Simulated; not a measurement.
Runs of the program on Sb. Symmetry: R-3m, No. 166, trigonal system. Conventional cell: a = 4.308 Å, b = 4.308 Å, c = 11.274 Å, α = 90.00°, β = 90.00°, γ = 120.00°. Around Sb (site symmetry 3m) lie 3 Sb at 2.91 Å.

```csv
task,level,spin,cell,points for each segment of the path,gap on the mesh (eV),pressure (GPa),relaxed volume (Å³/atom),largest force (eV/Å)
single point,PBE0,"SOC, no magnetisation",as given,-,0.95,(a),-,0.37
band structure,PBEsol0,off,as given,4,0.82,-1.1,-,0.45
relaxation of cell and atoms,B3LYP,off,relaxed,-,1.00,0.0,35.33,-
relaxation of cell and atoms,PBE0,off,relaxed,-,(b),0.0,(c),-
```

Alike in all rows: potentials or basis built-in PAW; k mesh 4 × 4 × 4; cutoff (eV) 420; smearing fermi-dirac 0.05 eV; the mesh is coarse, so values aren't converged.

Q: Estimate the missing entries.

A: (a) 0.8; (b) 0.89; (c) 31.39.

Caveats: all runs use coarse meshes; the PAW data sets come from PBE, with cores solved anew for the run's functional, which leaves a small shift of forces and pressure; spin-orbit coupling is left out, which moves the levels of the heavy elements (some runs); the thresholds are loose for stress (some runs); the plane-wave basis is chosen anew once the cell has moved, so the energies of steps on either side of that aren't comparable (some runs); the k mesh misses the band edges, so the gap on the mesh is wider than the one along the path (some runs); the volume moved by over 15 % (some runs); the volume moved by +17 % from the deposited cell, more than functionals usually miss (some runs).

A k mesh can miss the band edges, and rows without SOC leave out spin-orbit coupling on Sb.

Runs at the PBE level aren't shown here.

Wall time of the runs with 2 atoms in the input: PBE0 cell relaxation, 1.9 min; PBE0 single point with spin-orbit coupling, 3.1 min; PBEsol0 band structure, 3.1 min; B3LYP cell relaxation, 3.2 min. They ran on 2 threads of Intel Xeon at 2.7 GHz. Launch command: `dft run input.yaml --threads 2 --pin off --max-ram 5632MiB --backend cpu --events-out ev --progress --plain --runs-dir out`. Each time covers all that its run computed. The hosts were shared, so the times are rough. The program was a development build.
